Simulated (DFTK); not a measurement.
Runs of DFTK 0.8.2 on TaC. The structure is cubic, space group Fm-3m (No. 225). The conventional cell has a = 4.446 Å, b = 4.446 Å, c = 4.446 Å, α = 90.00°, β = 90.00°, γ = 90.00°. Ta (site symmetry m-3m) has 6 C at 2.22 Å as nearest neighbours. Around C (site symmetry m-3m) lie 6 Ta at 2.22 Å. 

```csv
level,potentials or basis,cutoff (eV),valence electrons,gap on the mesh (eV),pressure (GPa)
PBE,SG15 1.2 (PBE),1225,"C 4, Ta 27",none,6.4
PBEsol,SG15 1.2 (PBE),1225,"C 4, Ta 27",none,(a)
AM05,SG15 1.2 (PBE),1225,"C 4, Ta 27",none,-3.7
RPBE,SG15 1.2 (PBE),1225,"C 4, Ta 27",none,13.7
PBEsol,dojo.nc.sr.pbesol.v0_4_1.standard.upf (PBEsol),1116,"C 4, Ta 13",none,-1.6
LDA,SG15 1.2 (PBE),1225,"C 4, Ta 27",none,(b)
PBE,dojo.nc.sr.pbe.v0_4_1.standard.upf (PBE),1116,"C 4, Ta 13",none,6.4
BLYP,SG15 1.2 (PBE),1225,"C 4, Ta 27",none,13.3
WC,SG15 1.2 (PBE),1225,"C 4, Ta 27",none,-1.5
```

Alike in all rows: task single point; no spin polarisation; cell as given; k mesh 10 × 10 × 10; smearing fermi-dirac 0.05 eV.

Fill in the values left out.

(a) -2.4; (b) -12.6.

Caveats: the potentials were made for another functional, which shifts forces and pressure (some runs).

A k mesh can miss the band edges, and the runs leave out spin-orbit coupling on Ta.

A gap of «none» marks a metal or a gap under the smearing width.

Timing: 9 timed runs behind this (inputs of 2 atoms) took 86 s to 2.6 min of wall time each (median 2.5 min), on one thread of various AMD EPYC processors. Among them: PBE single point (2 runs), 86 s to 2.5 min each; LDA single point, 2.5 min; AM05 single point, 2.5 min; RPBE single point, 2.6 min. The times give a sense of scale, and aren't a controlled comparison. The hosts were shared, so the times are rough.
